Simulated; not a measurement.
Input of a run:

The input run.py:

```python
import json

import ase.io
import numpy as np

import dft as az

atoms = ase.io.read("SnS2.xyz")
atoms.set_initial_magnetic_moments([0.5, 0.0, 0.0])

calculation = (
    az.Crystal.from_ase(atoms)
    .calculation()
    .kpoints(7, 7, 4)
    .functional(exchange="pbe", correlation="none", dispersion="d4")
    .pseudopotentials(kind="nc", source="spms")
    .spin("collinear")
    .scf(extra_bands=7, lower_state_search="standard")
    .occupations(method="fermi_dirac", width=0.15)
    .eigensolver(kind="davidson")
    .density_of_states(energy_step=0.05, projected=True, nscf_kmesh=(11, 11, 6))
    .forces()
    .stress()
    .band_table(publish=True)
)
outcome = calculation.run(threads=2, events_out="events.jsonl")

report = outcome.report
for line in open("events.jsonl"):
    event = json.loads(line)
    if event["event"] == "scf_iter":
        d = event["data"]
        print(f"SCF {d['iter']:3d}  HF = {d['harris_foulkes_ev']:.6f} eV  dr2 = {d['dr2_ev']:.2e} eV")
    elif event["event"] in ("relax_step", "md_step"):
        d = event["data"]
        print(f"{event['event']} {d['step']:3d}  E = {d['lagrangian_ev']:.6f} eV")
np.set_printoptions(precision=5, suppress=True, linewidth=110)
print("converged:", report["converged"], "after", report["n_iterations"], "iterations")
print(f"free energy {report['free_energy_ev']:.6f} eV, Fermi level {report['fermi_energy_ev']:.4f} eV")
for key in ("band_edges_ev", "magnetization_mub", "site_moments_mub", "site_moments_nc_mub", "forces_ev_ang",
                "stress_gpa"):
    if report.get(key) is not None:
        print(key, np.array(report[key]), sep="\n")
```

Contents of SnS2.xyz:

```xyz
3
Lattice="3.6390000000 0.0000000000 0.0000000000 -1.8195000000 3.1514664444 0.0000000000 0.0000000000 0.0000000000 5.8680000000" Properties=species:S:1:pos:R:3 pbc="T T T"
Sn     0.0389627730     -0.0476627785      0.0120059280
S      1.8536611125      1.0159413891      4.3985295720
S     -0.0777818055      2.0233517586      1.4210242200
```

Potentials or basis: SPMS NC.

The run is started by

```sh
$ python run.py
```

Problem. What does it give for the band gap on the k mesh?

Solution. 1.43 eV, indirect (least direct gap 1.94 eV).

Problem. Predict the pressure.

Solution. 14.2 GPa.

Problem. Estimate the net moment.

Solution. 0.00 μB per cell.

Problem. Predict the absolute moment.

Solution. 0.00 μB per cell.

Forces in eV/Å, atoms in the order of the input:
```
Sn  -0.526 -0.002 -0.790
S   -0.113 -0.107 -0.966
S    0.639  0.108  1.756
```

Caveat: the potentials were made for another functional, which shifts forces and pressure; odd divisions of the mesh miss points on the zone boundary, where band edges often lie, so the gap on the mesh can be too wide; spin-orbit coupling is left out, which moves the levels of the heavy elements; the dispersion damping was fitted for another functional or another form of the correction; the starting moments weren't kept. A k mesh can miss the band edges.

Time and hardware: the run behind this (3 atoms in its input) took 81 s on 2 threads of Arm Neoverse V2. The host was shared with other jobs. The program was a development build.
